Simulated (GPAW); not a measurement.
NbRh:

```
CELL_PARAMETERS angstrom
2.84200 0.00000 0.00000
0.00000 2.84200 0.00000
0.00000 0.00000 3.80900
ATOMIC_POSITIONS crystal
Rh 0.50000 0.50000 0.50000
Nb 0.00000 0.00000 0.00000
```

```yaml
Program: GPAW 26.7.0
Task: single point
Functional: PBEsol
Potentials_or_basis: PAW data sets generated in the run's folder for this functional
Cutoff: 600 eV
Basis: pw
k_mesh: 9 × 9 × 7
Occupations: fermi-dirac, width 0.05 eV
Spin: no spin polarisation
```

On this cell: pressure -0.8 GPa; largest force under 0.003 eV/Å; band gap on the k mesh none (metal or under the smearing width).

The same run follows on a disturbed copy (atoms moved at random, drawn with an rms of 0.05 Å):

```
Rh Nb
1.0
     2.84200    0.00000    0.00000
     0.00000    2.84200    0.00000
     0.00000    0.00000    3.80900
Rh Nb
1 1
Direct
  0.49796 0.49400 0.50008
  0.99886 0.01433 0.98273
```

Question: What does the disturbed cell give?

Answer: The energy (extrapolated to zero smearing) moves by +12.6 meV/atom; pressure -0.2 GPa; largest force 0.609 eV/Å; band gap on the k mesh none (metal or under the smearing width).

Forces in eV/Å, atoms in the order of the input:
```
Rh   0.012  0.258 -0.551
Nb  -0.012 -0.258  0.551
```

Stress tensor (GPa, compression positive):
```
-1.26  0.00 -0.03
 0.00 -1.36 -0.58
-0.03 -0.58  2.07
```

Time and hardware: of two timed runs behind this (PBEsol single point; inputs of 2 atoms), the shorter took 36 s of wall time and the longer 2.6 min, on one thread of Arm Neoverse V2. The hosts were shared, so the times are rough.
